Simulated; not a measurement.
The system is Li2S.

```
S Li
1.0
     0.00000    2.84450    2.84450
     2.84450    0.00000    2.84450
     2.84450    2.84450    0.00000
S Li
1 2
Direct
  0.00000 0.00000 0.00000
  0.75000 0.75000 0.75000
  0.25000 0.25000 0.25000
```

Base run:

```yaml
Program: an electronic-structure code
Functional: PBE
Potentials_or_basis: all-electron LAPW, scalar-relativistic
Cutoff: 167 eV
Density_cutoff: 668 eV
Basis_error_allowed: 0.001 eV/atom
k_mesh: 8 × 8 × 8
Occupations: fermi-dirac, width 0.05 eV
Spin: no spin polarisation
```

Its results: band gap on the k mesh 3.39 eV, indirect (least direct gap 4.29 eV); pressure 0.4 GPa.

Question: The run is repeated on the same cell with these changes: functional from PBE to PBEsol. What comes out?

Answer: Band gap on the k mesh 3.22 eV, indirect (least direct gap 4.12 eV); pressure -0.8 GPa.

PBEsol binds more tightly than PBE, so the same cell stands under less pressure.

A k mesh can miss the band edges.

Not every run made on this cell is shown here.

Wall times with 3 atoms in the input: PBE single point, 2.3 s on 2 threads of Arm Neoverse V1; PBEsol single point, 2.9 s on 2 threads of Arm Neoverse N1. This isn't a like-for-like benchmark. The hosts were shared with other jobs. The program was a development build.
